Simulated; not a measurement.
Set up this calculation, as the native input.

- Task: phonons
- Functional: PBEsol
- Potentials or basis: built-in PAW
- Cutoff: 420 eV (not typed: the program's choice for these potentials)
- k mesh: 8 × 8 × 6
- Occupations: fermi-dirac, width 0.05 eV
- Spin: no spin polarisation
- q mesh: 2 × 2 × 2
- Path: [["G", "Y", "F", "L", "I"], ["I1", "Z", "H", "F1"], ["H1", "Y1", "X", "G", "N"], ["M", "G"]]
- Points for each segment of the path: 8

Crystal: NbRu.

```
CELL_PARAMETERS angstrom
2.32893 -1.63712 0.00000
2.32893 1.63712 0.00000
-0.01449 0.00000 4.23709
ATOMIC_POSITIONS crystal
Ru 0.50000 0.50000 0.50000
Nb 0.00000 0.00000 0.00000
```

The cell comes from a database or a generator and needn't be the stable form of this composition.

These files were run (other wordings do the same):

input.yaml

```yaml
crystal:
  lattice:
    - [2.328933252, -1.637125, 0.0]
    - [2.328933252, 1.637125, 0.0]
    - [-0.0144865691, 0.0, 4.2370870204]
  atoms:
    - { symbol: Ru, position: [0.5, 0.5, 0.5] }
    - { symbol: Nb, position: [0.0, 0.0, 0.0] }
hamiltonian:
  xc: pbesol
  pseudopotentials: { kind: paw }
kpoints:
  mp_grid: { grid: [8, 8, 6] }
scf:
  occupations: { method: fermi_dirac, width: 0.05 }
phonons:
  method: dfpt
  qmesh: [2, 2, 2]
  temperatures: { t_max: 1000, t_step: 100 }
  qpath:
    path:
      - [[0.0, 0.0, 0.0], [0.499862179, 0.499862179, -0.9266614153], [0.2447310927, 0.2447310927, -1.3486265766], [0.5, 0.5, -0.5], [0.6269279828, 0.3730720172, -0.5]]
      - [[0.3730720172, -0.3730720172, 0.5], [0.0, 0.0, 0.5], [0.7549932654, 0.7549932654, 0.495303746], [0.7552689073, 0.7552689073, 0.3486265766]]
      - [[0.2450067346, -0.7549932654, -0.495303746], [0.500137821, -0.499862179, -0.0733385847], [0.5, -0.5, 0.0], [0.0, 0.0, 0.0], [0.5, 0.0, -0.5]]
      - [[0.5, 0.0, 0.0], [0.0, 0.0, 0.0]]
    npoints: 8
```

Potentials or basis: built-in PAW.

The run is started by

```bash
$ dft run input.yaml --threads 2 --pin off --max-ram 5632MiB --backend cpu --events-out ev --progress --plain --runs-dir out
```

Results of the run:

```
Band gap on the k mesh   : none (metal or under the smearing width)
Highest phonon frequency : 237 cm⁻¹
Most unstable mode       : 108i cm⁻¹
```

Caveat: some modes are imaginary; the q mesh is small, so phonon branches between its points and thermal values are rough.

Wall time 2.1 min on 2 threads of AMD EPYC 7R13 Processor (Zen 3) (shared host), peak memory 0.71 GiB.
